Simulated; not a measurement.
What does this script print? It uses an electronic-structure code, Python API.

Script `formation_yin.py`:
```python
"""Is YIn bound against its elements, after relaxing cells and atoms."""

from collections import Counter
import warnings

import dft as az
import numpy as np

PHASES = {
    "YIn": (
        [(3.81, 0.0, 0.0), (0.0, 3.81, 0.0), (0.0, 0.0, 3.81)],
        [
            ("Y", (0.5, 0.5, 0.5)),
            ("In", (0.0, 0.0, 0.0)),
        ],
    ),
    "Y": (
        [(3.6474, 0.0, 0.0), (-1.8237, 3.15874106, 0.0), (0.0, 0.0, 5.7306)],
        [
            ("Y", (1 / 3, 2 / 3, 0.25)),
            ("Y", (2 / 3, 1 / 3, 0.75)),
        ],
    ),
    "In": (
        [(-1.62547, 1.62547, 2.4737), (1.62547, -1.62547, 2.4737), (1.62547, 1.62547, -2.4737)],
        [
            ("In", (0.0, 0.0, 0.0)),
        ],
    ),
}


def build(vectors, sites):
    crystal = az.Crystal(lattice=az.Lattice.of(vectors))
    for symbol, position in sites:
        crystal = crystal.atom(symbol, position)
    return crystal


def compute(name, crystal):
    calc = crystal.calculation()
    calc = calc.functional("r2scan")
    calc = calc.basis(550)
    calc = calc.kpoints(spacing=0.16)
    calc = calc.occupations("cold", width=0.1)
    calc = calc.stress()
    calc = calc.relax(force_tolerance=0.03, cell=True)
    return calc.run()


def counts(outcome):
    return Counter(site.symbol for site in outcome.lattice.sites)

def formation_energy(outcome, mu):
    n = counts(outcome)
    return (outcome.report["energy_sigma0_ev"] - sum(k * mu[element] for element, k in n.items())) / sum(n.values())


def volume_per_atom(outcome):
    return abs(np.linalg.det(outcome.lattice.cell_ang)) / len(outcome.lattice.sites)

warnings.simplefilter("ignore", az.DeckWarning)

phases = {name: build(*cell) for name, cell in PHASES.items()}

done = {}
for name, crystal in phases.items():
    done[name] = compute(name, crystal)
    print(f"{name}: {done[name].report['energy_sigma0_ev']:.4f} eV, {len(done[name].lattice.sites)} atoms")

# chemical potentials of the elements at zero temperature
references = {"Y": "Y", "In": "In"}
mu = {element: done[name].report["energy_sigma0_ev"] / len(done[name].lattice.sites) for element, name in references.items()}

target = done["YIn"]
heat = formation_energy(target, mu)
n = counts(target)
print("cell content:", dict(n), " volume", round(volume_per_atom(target), 3), "A^3/atom")
print("formation energy", round(heat, 4), "eV/atom,", round(heat * sum(n.values()), 4), "eV per cell")
print("bound against the elements" if heat < 0 else "unbound against the elements")
```

Output of `python formation_yin.py`:
```text
YIn: -9472.7749 eV, 2 atoms
Y: -7719.4130 eV, 2 atoms
In: -5611.8203 eV, 1 atoms
cell content: {<Element.Y: 'Y'>: 1, <Element.IN: 'In'>: 1}  volume 26.517 A^3/atom
formation energy -0.6241 eV/atom, -1.2482 eV per cell
bound against the elements
```

Total energies depend on the potentials; only differences at equal settings carry meaning. No spin polarisation was allowed. The cells come from databases of deposited and of computed structures, and not all need be stable phases. The compound is the structure given, not necessarily its lowest; energies are at zero temperature, with no correction for gases. A semilocal functional's error on such energies is often 0.05 to 0.1 eV an atom, and 0.1 to 0.3 eV against gases such as O2 or F2. Hardware and time: 4.2 min on 1 thread of Arm Neoverse V1 (shared host), peak memory 0.65 GiB.
